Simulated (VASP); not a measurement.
CuPt under changes of volume

One of the cells (13.916 Å³/atom); the others are scaled copies at fixed shape and fractional positions:

```
Pt Cu
1.0
     1.37132    0.79173    4.27256
    -1.37132    0.79173    4.27256
     0.00000   -1.58346    4.27256
Pt Cu
1 1
Direct
  0.50000 0.50000 0.50000
  0.00000 0.00000 0.00000
```

The cell comes from a database or a generator and needn't be the stable form of this composition.

| Item | Value |
| --- | --- |
| Program | VASP 6.6.1 |
| Functional | PBE |
| Potentials or basis | VASP PAW PBE potentials, release 64 (Pt, Cu) |
| Cutoff | 520 eV |
| k mesh | 11 × 11 × 11 |
| Occupations | fermi-dirac, width 0.05 eV |
| Spin | no spin polarisation |

```csv
volume (Å³/atom),energy over the lowest point (meV/atom),pressure (GPa)
12.825,?,?
13.098,41.96,15.7
13.371,19.65,10.3
13.916,0.00,1.3
14.189,0.79,-2.5
14.462,7.59,-5.8
```

What does the run at 12.825 Å³/atom give?

Energy over the lowest point 74.03 meV/atom; pressure 21.8 GPa.

Worked out: A Birch-Murnaghan fit of order 3 (a polynomial in V^(-2/3)) to the other rows has its minimum at 14.02 Å³/atom with B0 = V·E''(V) = 196 GPa and B' = 5.2 at fixed shape and positions, which overstates the stiffness. It gives 74.04 meV/atom at 12.825 Å³/atom, against the run's 74.03, and -dE/dV = 21.9 GPa, against 21.8.

Energies are extrapolated to zero smearing.

Timing: 6 timed runs behind this (PBE equation of state; inputs of 2 atoms) took 2 to 2.8 min of wall time each (median 2.3 min), on one MPI rank of Intel Xeon Platinum 8488C (Sapphire Rapids). Launch command: `mpirun -np 1 vasp_std > vasp.out`. The hosts were shared, so the times are rough.
